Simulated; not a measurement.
# AlHO₂: input, output and frames of a trajectory

The calculation used DFT PBE, scalar-relativistic, plane waves, PAW. Settings: plane waves to 420 eV, k-mesh 2×2×2 (shifted by 0.5, 0.5, 0.5 steps), Fermi–Dirac smearing 0.02 eV. The mesh is coarse. No spin polarisation.

16 atoms, starting at 1.00 times the perfect crystal's volume (space group Pmn2_1, the cell as given, not relaxed at this level); Langevin thermostat at 200 K (friction 0.005 fs⁻¹), fixed cell; 150 steps of 0.5 fs. The run is short and not equilibrated.

Self-consistency was reached.

Command:
```bash
dft run input.yaml --threads 4 --pin off --max-ram 5120MiB --backend cpu --events-out ev --progress --plain --runs-dir out
```

Input:
```yaml
crystal:
  lattice:
    - [2.8315, -4.2221, 0.0]
    - [2.8315, 4.2221, 0.0]
    - [-2.8315, 0.0, 4.7128]
  atoms:
    - { symbol: Al, position: [0.63726, 0.36274, 0.0] }
    - { symbol: Al, position: [0.13726, 0.86274, 0.0] }
    - { symbol: Al, position: [0.36274, 0.63726, 0.5] }
    - { symbol: Al, position: [0.86274, 0.13726, 0.5] }
    - { symbol: H, position: [0.805, 0.648, 0.453] }
    - { symbol: H, position: [0.305, 0.148, 0.453] }
    - { symbol: H, position: [0.648, 0.805, 0.953] }
    - { symbol: H, position: [0.148, 0.305, 0.953] }
    - { symbol: O, position: [0.07825, 0.57975, 0.658] }
    - { symbol: O, position: [0.57825, 0.07975, 0.658] }
    - { symbol: O, position: [0.07975, 0.57825, 0.158] }
    - { symbol: O, position: [0.57975, 0.07825, 0.158] }
    - { symbol: O, position: [0.176785, 0.177625, 0.35441] }
    - { symbol: O, position: [0.676785, 0.677625, 0.35441] }
    - { symbol: O, position: [0.177625, 0.176785, 0.85441] }
    - { symbol: O, position: [0.677625, 0.676785, 0.85441] }
basis:
  ecutwfc: 420
kpoints:
  mp_grid: { grid: [2, 2, 2], shift: [0.5, 0.5, 0.5] }
hamiltonian:
  xc: pbe
scf:
  occupations: { method: fermi_dirac, width: 0.02 }
  lower_state_search: "off"
  convergence: { dr2_threshold: 1.0e-07 }
output:
  forces: true
  stress: true
md:
  timestep: 0.5
  n_steps: 150
  ensemble: nvt_langevin
  temperature: 200.0
  initial_velocities: maxwell_boltzmann
  seed: 5313
  friction: 0.005
```

Output (its end):
```
...
SCF 151 converged in 7 iterations: F = -6767.850120 eV  dr2 = 3.84e-8
md step   150: t =    75.00 fs T =  1054.9 K  F+E_penalty+E_count = -6767.85012007 eV  E_kin = 2.181795 eV  P_inst = 6.1362 GPa (7 SCF iters)
SCF converged after 7 iterations
Free energy (F): -6767.850120 eV
Harris-Foulkes:  -6767.850120 eV  (|F-HF|=1.59e-8)
Internal energy: -6767.850120 eV  (E = F + TS)
E sigma→0 (E₀):  -6767.850120 eV
Fermi energy:    10.449846 eV
--- Per-component energies (eV) ---
  E_band       = 4.563636
  E_kinetic    = 1587.309016
  E_local      = -2706.382567  (includes V_loc(G=0)·N_el)
  E_nonlocal   = 425.975474
  E_hartree    = 968.471938
  E_xc         = -796.735176
  E_vxc        = -931.692641  (∫ρ·V_xc dr)
  E_paw        = -3140.186239  (= ΣΔE_a)
  E_vpaw       = -307.611820  (= ΣTr[D̂ρ^β])
  E_aug_tail   = 0.016320  (compensation charges beyond the density's cutoff)
  E_ewald      = -3106.318887
  E_smearing   = -0.000000  (= −TS)
  E_closure    = 0.000000  (closes the sum)
  Σ components = -6767.850120   (vs F -6767.850120, Δ=0.00e0)
--- Forces (eV/Å), atoms counted from 1 ---
  atom   1  Al     1.01041426    -0.17505652    -0.91856145
  atom   2  Al    -0.36035425     0.20198438     0.43641415
  atom   3  Al     0.77057995    -0.40013916     1.43019299
  atom   4  Al    -1.39932436     0.13466569     1.33983015
  atom   5  H      0.48382912     0.96357355     1.04047707
  atom   6  H      1.04902773     0.15846904     0.69623729
  atom   7  H      0.23766748    -0.43965822    -0.21290080
  atom   8  H     -0.54068500    -1.15659453     0.74180892
  atom   9  O      0.00839177    -0.14898687    -1.66081619
  atom  10  O     -0.03812367    -0.23834525    -0.43772908
  atom  11  O     -0.87937256     0.66218474    -0.94438283
  atom  12  O     -0.44533266     0.56157347    -0.37293392
  atom  13  O     -0.48797792    -1.83794621    -0.38676063
  atom  14  O     -0.03472906    -2.59734390    -0.39965343
  atom  15  O      0.69958294     2.74636401    -0.00692723
  atom  16  O     -0.07358722     1.56530526    -0.34432447
  max |Σ_I F_I| component: 4.95e-5 eV/Å
--- Stress (GPa, compression-positive) ---
        7.915238      -0.312956      -0.140249
       -0.312962      -1.014953      -0.657691
       -0.140256      -0.657699       5.304018
  P = ⅓ Tr σ = 4.0681 GPa (40.681 kbar)
--- MD trajectory: 150 steps, t = 0.0 → 75.0 fs ---
  final state: T = 1054.9 K   F+E_penalty+E_count = -6767.85012007 eV   E_kin = 2.181795 eV
```

Frames along the run (Å, eV/Å; dE is the potential energy from the first frame):

```xyz
16
Lattice="2.832 -4.222 0.000 2.832 4.222 0.000 -2.832 0.000 4.713" Properties=species:S:1:pos:R:3:forces:R:3 pbc="T T T" time_fs=0.00 dE_eV=0.0000 T_K=188
Al    2.832   -1.159    0.000    0.000   -1.473   -0.287
Al    2.832    3.063    0.000    0.000   -1.473   -0.287
Al    1.416    1.159    2.356    0.000    1.473   -0.287
Al    1.416   -3.063    2.356    0.000    1.473   -0.287
H     2.832   -0.663    2.135    0.000  -11.756    8.311
H     0.000   -0.663    2.135    0.000  -11.756    8.311
H     1.416    0.663    4.491    0.000   11.756    8.311
H    -1.416    0.663    4.491    0.000   11.756    8.311
O     0.000    2.117    3.101    0.000   -0.499    0.185
O     0.000   -2.105    3.101    0.000   -0.499    0.185
O     1.416    2.105    0.745    0.000    0.499    0.185
O     1.416   -2.117    0.745    0.000    0.499    0.185
O     0.000    0.004    1.670    0.000   11.467   -8.210
O     2.832    0.004    1.670    0.000   11.467   -8.210
O    -1.416   -0.004    4.027    0.000  -11.467   -8.210
O     1.416   -0.004    4.027    0.000  -11.467   -8.210
16
Lattice="2.832 -4.222 0.000 2.832 4.222 0.000 -2.832 0.000 4.713" Properties=species:S:1:pos:R:3:forces:R:3 pbc="T T T" time_fs=6.00 dE_eV=-2.2110 T_K=1108
Al    2.832   -1.170   -0.025    0.199    5.436    0.817
Al    2.820    3.065   -0.013    0.422    5.118    0.662
Al    1.403    1.162    2.370    0.123   -5.496    0.111
Al    1.420   -3.056    2.369   -0.303   -5.377    0.148
H     2.764   -1.252    2.491    0.324    1.858   -0.464
H    -0.100   -1.264    2.460    0.478    1.724   -0.176
H     1.477    1.308    4.807   -0.258   -2.326   -0.223
H    -1.397    1.248    4.899    0.037   -2.076   -0.814
O     0.002    2.115    3.103   -0.224    0.359   -0.249
O    -0.029   -2.110    3.089    0.198    0.543   -0.264
O     1.424    2.101    0.747   -0.224    0.301    0.146
O     1.416   -2.130    0.735    0.078    0.436   -0.022
O     0.027    0.033    1.653   -0.567   -0.383    0.275
O     2.807    0.022    1.657    0.355   -0.343    0.295
O    -1.390   -0.007    4.024   -0.224   -0.036   -0.121
O     1.452   -0.047    4.020   -0.415    0.264   -0.119
16
Lattice="2.832 -4.222 0.000 2.832 4.222 0.000 -2.832 0.000 4.713" Properties=species:S:1:pos:R:3:forces:R:3 pbc="T T T" time_fs=11.50 dE_eV=-3.1861 T_K=1549
Al    2.826   -1.134   -0.036    0.219    2.478    1.556
Al    2.818    3.109   -0.017    0.838    2.095    1.416
Al    1.394    1.114    2.381    0.295   -2.964   -0.267
Al    1.420   -3.102    2.383   -0.360   -2.857   -0.300
H     2.771   -1.132    2.549    0.308    0.185   -0.845
H    -0.097   -1.141    2.528    0.454   -0.023   -0.607
H     1.476    1.064    4.870   -0.286    0.360   -0.142
H    -1.366    1.083    4.926   -0.097    0.323   -0.511
O     0.005    2.108    3.108   -0.349    1.457   -0.344
O    -0.048   -2.121    3.085    0.485    1.746   -0.205
O     1.428    2.111    0.767   -0.205   -1.417   -0.920
O     1.416   -2.123    0.740    0.134   -1.697   -0.816
O     0.036    0.051    1.644   -0.814   -0.931    0.694
O     2.792    0.033    1.647    0.641   -0.823    0.748
O    -1.374   -0.011    4.018   -0.366    0.645    0.236
O     1.476   -0.075    4.014   -0.898    1.422    0.309
16
Lattice="2.832 -4.222 0.000 2.832 4.222 0.000 -2.832 0.000 4.713" Properties=species:S:1:pos:R:3:forces:R:3 pbc="T T T" time_fs=17.50 dE_eV=-0.9647 T_K=433
Al    2.818   -1.071   -0.034    0.392   -5.061    0.572
Al    2.828    3.171   -0.002    0.893   -5.064    0.359
Al    1.389    1.034    2.384    0.630    4.957   -0.045
Al    1.412   -3.187    2.395   -0.279    4.853   -0.610
H     2.851   -0.655    2.183    0.323   -7.539    4.724
H     0.018   -0.645    2.180   -0.142   -7.000    4.226
H     1.412    0.543    4.633   -0.367    6.285    4.218
H    -1.334    0.659    4.595   -0.016    6.341    4.266
O     0.007    2.111    3.122   -0.174   -0.739    0.043
O    -0.049   -2.123    3.091    0.749   -0.426    0.390
O     1.427    2.121    0.782   -0.289    0.689   -0.373
O     1.412   -2.119    0.749   -0.016    0.548    0.156
O     0.031    0.053    1.647   -0.558    4.611   -4.268
O     2.789    0.028    1.652    0.278    5.588   -4.829
O    -1.353   -0.008    4.013   -0.769   -4.554   -4.315
O     1.481   -0.079    4.007   -0.654   -3.489   -4.514
16
Lattice="2.832 -4.222 0.000 2.832 4.222 0.000 -2.832 0.000 4.713" Properties=species:S:1:pos:R:3:forces:R:3 pbc="T T T" time_fs=23.00 dE_eV=-3.1314 T_K=1385
Al    2.812   -1.057   -0.030    0.485   -0.663    0.687
Al    2.848    3.178    0.019    0.401   -0.255    0.147
Al    1.391    1.004    2.386    0.558    0.664    0.052
Al    1.399   -3.225    2.402   -0.022    0.688   -0.362
H     2.939   -1.162    2.293   -0.777   -0.010    1.124
H     0.111   -1.117    2.291   -0.769   -0.161    0.913
H     1.340    0.947    4.776    0.591    0.483   -0.365
H    -1.335    1.133    4.720   -0.297    0.439    0.874
O     0.008    2.109    3.134    0.267    0.999   -1.728
O    -0.034   -2.118    3.096    0.853    1.140   -1.219
O     1.421    2.132    0.778    0.025   -1.540   -1.632
O     1.405   -2.122    0.756   -0.101   -1.322   -0.845
O     0.012    0.071    1.626   -0.056   -2.376    0.338
O     2.797    0.043    1.628    0.873   -2.090    0.323
O    -1.339   -0.029    3.980   -0.998    1.645    0.610
O     1.472   -0.090    3.976   -1.034    2.359    1.082
16
Lattice="2.832 -4.222 0.000 2.832 4.222 0.000 -2.832 0.000 4.713" Properties=species:S:1:pos:R:3:forces:R:3 pbc="T T T" time_fs=29.00 dE_eV=-3.1587 T_K=1262
Al    2.810   -1.045   -0.020    1.364    3.101    0.633
Al    2.876    3.180    0.045   -1.139    3.370   -0.447
Al    1.400    0.979    2.387    0.181   -2.506    0.074
Al    1.384   -3.262    2.407    0.546   -2.282   -0.344
H     2.878   -1.467    2.434   -0.163    2.363   -0.694
H     0.074   -1.454    2.417   -0.176    2.436   -0.776
H     1.417    1.447    4.843    0.039   -5.539   -3.687
H    -1.390    1.418    4.794    0.037   -1.468    0.086
O     0.011    2.093    3.136    0.024   -1.499    0.415
O    -0.006   -2.123    3.104    0.076   -1.762    0.731
O     1.418    2.145    0.761   -0.098    0.123   -0.049
O     1.398   -2.134    0.753    0.252    4.708    3.565
O    -0.007    0.060    1.602    0.208   -0.610   -0.163
O     2.823    0.040    1.600   -0.065   -0.473   -0.021
O    -1.343   -0.032    3.951   -1.099   -0.092    0.549
O     1.442   -0.065    3.953    0.015    0.129    0.129
16
Lattice="2.832 -4.222 0.000 2.832 4.222 0.000 -2.832 0.000 4.713" Properties=species:S:1:pos:R:3:forces:R:3 pbc="T T T" time_fs=34.50 dE_eV=-2.3534 T_K=785
Al    2.818   -1.013   -0.009    1.568   -2.351   -0.038
Al    2.894    3.210    0.064   -1.861   -2.382   -1.505
Al    1.412    0.939    2.387   -0.074    3.272   -0.531
Al    1.375   -3.306    2.403    0.680    3.593   -0.972
H     2.795   -1.014    2.276    0.265   -0.446    0.196
H     0.009   -1.007    2.208   -0.114    0.151    0.408
H     1.490    1.109    4.575   -0.611   -0.218    0.888
H    -1.389    0.981    4.569    0.119    0.200    0.376
O     0.014    2.049    3.145   -0.187    1.434   -1.422
O     0.016   -2.162    3.129   -0.227    0.791   -1.174
O     1.416    2.174    0.756    0.041   -1.554   -0.703
O     1.398   -2.111    0.765    0.700   -0.755   -1.324
O    -0.018    0.035    1.583    0.453   -2.297    1.268
O     2.843    0.024    1.574   -0.773   -2.202    1.386
O    -1.367   -0.028    3.937   -0.811    1.326    1.904
O     1.405   -0.027    3.937    0.833    1.438    1.244
16
Lattice="2.832 -4.222 0.000 2.832 4.222 0.000 -2.832 0.000 4.713" Properties=species:S:1:pos:R:3:forces:R:3 pbc="T T T" time_fs=40.50 dE_eV=-1.5103 T_K=379
Al    2.841   -1.015    0.001    0.233   -5.202   -0.530
Al    2.890    3.220    0.067   -1.114   -5.413   -1.570
Al    1.420    0.934    2.377   -0.360    5.969   -0.716
Al    1.377   -3.308    2.386    0.778    6.375   -0.879
H     2.776   -0.758    2.243    0.143   -2.810    0.566
H    -0.079   -0.737    2.241    0.284   -2.880    0.804
H     1.428    0.773    4.532   -0.031    3.668    1.899
H    -1.365    0.771    4.575   -0.080    2.297    0.404
O     0.009    2.028    3.128   -0.085    0.424   -0.511
O     0.032   -2.191    3.132   -0.618    0.115   -0.515
O     1.416    2.177    0.729    0.276   -0.781    0.240
O     1.410   -2.097    0.762    0.296    0.293   -0.136
O    -0.018   -0.016    1.582    0.185    1.415    0.384
O     2.846   -0.024    1.575   -0.650    0.862    0.402
O    -1.416   -0.011    3.943    0.103   -1.102    0.945
O     1.375    0.029    3.950    0.639   -3.229   -0.789
16
Lattice="2.832 -4.222 0.000 2.832 4.222 0.000 -2.832 0.000 4.713" Properties=species:S:1:pos:R:3:forces:R:3 pbc="T T T" time_fs=46.00 dE_eV=-3.3475 T_K=1210
Al    2.866   -1.069    0.003   -0.567   -0.324   -0.820
Al    2.878    3.177    0.057   -0.670   -0.570   -1.412
Al    1.418    0.989    2.354   -0.619    0.996    0.090
Al    1.390   -3.249    2.364    1.043    1.113   -0.116
H     2.807   -1.070    2.261    0.071    0.050    0.376
H    -0.054   -1.108    2.381    0.455   -0.333   -0.087
H     1.337    1.053    4.718    0.386   -0.024   -0.488
H    -1.381    1.092    4.650   -0.255   -0.092    0.188
O    -0.003    2.024    3.104    0.028    1.760   -1.121
O     0.038   -2.212    3.123   -0.922    2.352   -1.449
O     1.426    2.159    0.702    0.382   -2.303   -0.223
O     1.429   -2.082    0.748   -0.149   -1.755   -0.558
O    -0.013   -0.048    1.595   -0.041   -0.734    1.725
O     2.835   -0.063    1.593   -0.301   -0.764    1.259
O    -1.460    0.002    3.967    0.779    0.635    1.123
O     1.367    0.055    3.963    0.382   -0.006    1.511
16
Lattice="2.832 -4.222 0.000 2.832 4.222 0.000 -2.832 0.000 4.713" Properties=species:S:1:pos:R:3:forces:R:3 pbc="T T T" time_fs=52.00 dE_eV=-2.0999 T_K=530
Al    2.884   -1.127   -0.002   -1.039    5.007    0.006
Al    2.858    3.127    0.035   -0.047    4.525   -0.478
Al    1.409    1.057    2.327   -0.007   -4.741    0.382
Al    1.416   -3.174    2.337    0.257   -5.124    0.195
H     2.853   -1.439    2.469   -0.114    3.802   -1.761
H     0.094   -1.521    2.467   -0.077    4.808   -2.566
H     1.348    1.354    4.808    0.213   -2.393   -0.800
H    -1.467    1.360    4.782    0.157   -3.654   -1.632
O    -0.019    2.045    3.064    0.264   -1.517    1.807
O     0.032   -2.198    3.089   -0.625   -2.189    2.279
O     1.449    2.104    0.674    0.042    1.289    2.119
O     1.449   -2.089    0.722   -0.247   -0.259    0.666
O    -0.003   -0.096    1.638   -0.093    1.202    0.080
O     2.818   -0.107    1.634    0.263    1.360   -0.030
O    -1.486    0.026    4.010    0.725   -0.945   -0.374
O     1.362    0.073    3.996    0.328   -1.171    0.106
16
Lattice="2.832 -4.222 0.000 2.832 4.222 0.000 -2.832 0.000 4.713" Properties=species:S:1:pos:R:3:forces:R:3 pbc="T T T" time_fs=57.50 dE_eV=-3.8835 T_K=1367
Al    2.886   -1.130   -0.002   -0.074    1.184   -0.206
Al    2.844    3.125    0.006   -0.591    0.462   -0.395
Al    1.402    1.076    2.309    0.610   -0.908    0.678
Al    1.447   -3.156    2.313   -0.858   -1.312    0.680
H     2.871   -1.057    2.425   -0.442    0.305   -0.916
H     0.165   -1.118    2.317   -0.955    0.521    0.208
H     1.454    1.132    4.732   -0.321   -0.554   -0.268
H    -1.484    0.929    4.720    0.350   -0.343   -0.790
O    -0.031    2.063    3.044    0.810    1.062    0.280
O     0.021   -2.180    3.062    0.105    1.333   -0.450
O     1.475    2.054    0.672   -0.533   -0.147    0.617
O     1.469   -2.110    0.708   -0.316   -1.472   -0.401
O     0.012   -0.125    1.679    0.194    0.199    0.154
O     2.806   -0.135    1.674    0.718    0.645    0.443
O    -1.494    0.037    4.048    0.753   -0.554   -0.116
O     1.364    0.070    4.024    0.550   -0.420    0.483
16
Lattice="2.832 -4.222 0.000 2.832 4.222 0.000 -2.832 0.000 4.713" Properties=species:S:1:pos:R:3:forces:R:3 pbc="T T T" time_fs=63.50 dE_eV=-3.3662 T_K=1114
Al    2.882   -1.120   -0.001   -1.464   -1.695    0.286
Al    2.826    3.127   -0.027    1.168   -2.195    0.566
Al    1.403    1.089    2.290    0.711    1.142    0.926
Al    1.471   -3.154    2.298   -1.433    1.135    0.439
H     2.801   -0.860    2.445    0.024   -0.862   -1.020
H     0.027   -0.848    2.454   -0.048   -1.458   -0.732
H     1.508    0.781    4.612    0.124    4.191    2.556
H    -1.391    0.808    4.832   -0.164    0.513   -1.652
O    -0.034    2.087    3.040    0.729    0.136    0.765
O     0.012   -2.136    3.034    0.011    0.263    0.781
O     1.497    1.998    0.683   -0.656    0.871    0.228
O     1.484   -2.152    0.695   -0.299   -0.013    0.225
O     0.026   -0.119    1.706   -0.312    1.578   -0.334
O     2.809   -0.120    1.700    0.604    1.370   -0.106
O    -1.491    0.007    4.063    1.044   -0.308   -0.010
O     1.376    0.050    4.061   -0.040   -4.669   -2.920
16
Lattice="2.832 -4.222 0.000 2.832 4.222 0.000 -2.832 0.000 4.713" Properties=species:S:1:pos:R:3:forces:R:3 pbc="T T T" time_fs=69.00 dE_eV=-2.5174 T_K=682
Al    2.865   -1.123    0.009   -0.957    2.713    0.886
Al    2.819    3.109   -0.047    1.079    2.718    1.654
Al    1.410    1.105    2.282    0.490   -3.921    1.469
Al    1.480   -3.146    2.288   -1.486   -3.596    0.723
H     2.740   -1.270    2.580    0.154    2.992   -2.130
H    -0.089   -1.252    2.654   -0.015    4.604   -3.048
H     1.508    1.114    4.823   -0.319   -0.700   -0.481
H    -1.293    1.171    4.897   -0.287   -3.539   -2.446
O    -0.027    2.109    3.054    0.421   -2.092    1.501
O     0.003   -2.088    3.021    0.352   -4.647    2.902
O     1.510    1.969    0.698   -0.641    4.180    1.105
O     1.484   -2.198    0.689   -0.191    0.229   -0.080
O     0.030   -0.063    1.701   -0.350    1.050   -0.590
O     2.820   -0.056    1.697    0.413    0.323   -0.376
O    -1.470   -0.062    4.048    0.982    0.020   -0.746
O     1.387   -0.017    4.070    0.355   -0.334   -0.343
16
Lattice="2.832 -4.222 0.000 2.832 4.222 0.000 -2.832 0.000 4.713" Properties=species:S:1:pos:R:3:forces:R:3 pbc="T T T" time_fs=75.00 dE_eV=-3.4086 T_K=1055
Al    2.838   -1.101    0.030    1.010   -0.175   -0.919
Al    2.815    3.111   -0.046   -0.360    0.202    0.436
Al    1.420    1.082    2.293    0.771   -0.400    1.430
Al    1.470   -3.177    2.282   -1.399    0.135    1.340
H     2.753   -1.119    2.257    0.484    0.964    1.040
H    -0.137   -1.011    2.267    1.049    0.158    0.696
H     1.419    1.079    4.758    0.238   -0.440   -0.213
H    -1.322    0.938    4.518   -0.541   -1.157    0.742
O    -0.010    2.119    3.088    0.008   -0.149   -1.661
O    -0.006   -2.077    3.041   -0.038   -0.238   -0.438
O     1.513    1.986    0.707   -0.879    0.662   -0.944
O     1.478   -2.231    0.693   -0.445    0.562   -0.373
O     0.030    0.010    1.683   -0.488   -1.838   -0.387
O     2.837    0.010    1.697   -0.035   -2.597   -0.400
O    -1.432   -0.125    4.025    0.700    2.746   -0.007
O     1.404   -0.092    4.071   -0.074    1.565   -0.344
```

Wall time of the runs with 16 atoms in the input: PBE single point, 0.68 s; PBE dynamics run, 70 s. They ran on 4 threads (processor not recorded). Each time covers all that its run computed. The program was a development build.
